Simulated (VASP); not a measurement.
# Settings for PbI₂: self-consistent run

PbI₂, P-3m1 (no. 164), 3 atoms in the cell. RSCAN; PAW potentials Pb_d, I (PBE set). VASP 6.6.1.

Wanted: energy within 0.2 meV/atom; levels at the zone centre within 0.003 eV.

What the run is for: comparing ways to start.

Levels at the zone centre: counted from the valence top at that point.

POSCAR:
```
PbI2
1.0
    4.5550000000      0.0000000000      0.0000000000
   -2.2775000000      3.9447457142      0.0000000000
    0.0000000000      0.0000000000      6.9770000000
Pb I
1 2
Direct
    0.0000000000      0.0000000000      0.0000000000
    0.6666666667      0.3333333333      0.7350000000
    0.3333333333      0.6666666667      0.2650000000
```

## How the run starts

| How the run starts | Energy less reference (meV/atom) | Levels at the zone centre, largest deviation (eV) | Time (s) |
|---|---|---|---|
| from scratch: 23 SCF iterations | 0.00 | 0.0000 | 81 |
| PBE orbitals (WAVECAR): 12 + 11 SCF iterations (time of both runs) | 0.00 | 0.0001 | 57 |
| PBE density (CHGCAR): 12 + 45 SCF iterations (time of both runs) | 0.00 | 0.0001 | 170 |
| loose PBE orbitals: 9 + 11 SCF iterations (time of both runs) | 0.00 | 0.0001 | 55 |

Chosen: loose PBE orbitals: 9 + 11 SCF iterations (time of both runs), the fastest of those that stay within half of the tolerance.

## All choices together

| Input | Energy less reference (meV/atom) | Levels at the zone centre, largest deviation (eV) | Time (s) |
|---|---|---|---|
| chosen settings | 0.00 | 0.0001 | 55 |
| reference settings throughout | 0.00 | 0.0000 | 81 |

The tolerance is met.

Values of the reference run: Levels at the zone centre: -0.2591, 0, 3.534 eV from the valence top at Gamma.

## The input

INCAR.step1:
```
ALGO = Normal ; EDIFF = 0.001
EFERMI = MIDGAP ; ENCUT = 440
GGA = PE ; GGA_COMPAT = F
ISIF = 2 ; ISMEAR = 0
LASPH = T ; LCHARG = T
LREAL = F ; LWAVE = T
NELM = 120 ; PREC = Accurate
SIGMA = 0.03
```

INCAR.step2:
```
ALGO = Normal ; EDIFF = 1E-6
EFERMI = MIDGAP ; ENCUT = 440
GGA_COMPAT = F ; ISIF = 2
ISMEAR = 0 ; ISTART = 1
LASPH = T ; LCHARG = F
LMIXTAU = T ; LREAL = F
LWAVE = F ; METAGGA = RSCAN
NELM = 120 ; PREC = Accurate
SIGMA = 0.03
```

KPOINTS:
```
k-points
0
Gamma
  6 6 4
```

Commands (each step's output is kept before the next begins):
```
cat potpaw_PBE.64/Pb_d/POTCAR potpaw_PBE.64/I/POTCAR > POTCAR
cp INCAR.step1 INCAR
mpirun -np 1 vasp_std > vasp.out
cp INCAR.step2 INCAR
mpirun -np 1 vasp_std > vasp.out
```

The chosen input took VASP 6.6.1 55 s on 1 core (Intel Xeon 6975P-C (Granite Rapids)), a shared host.
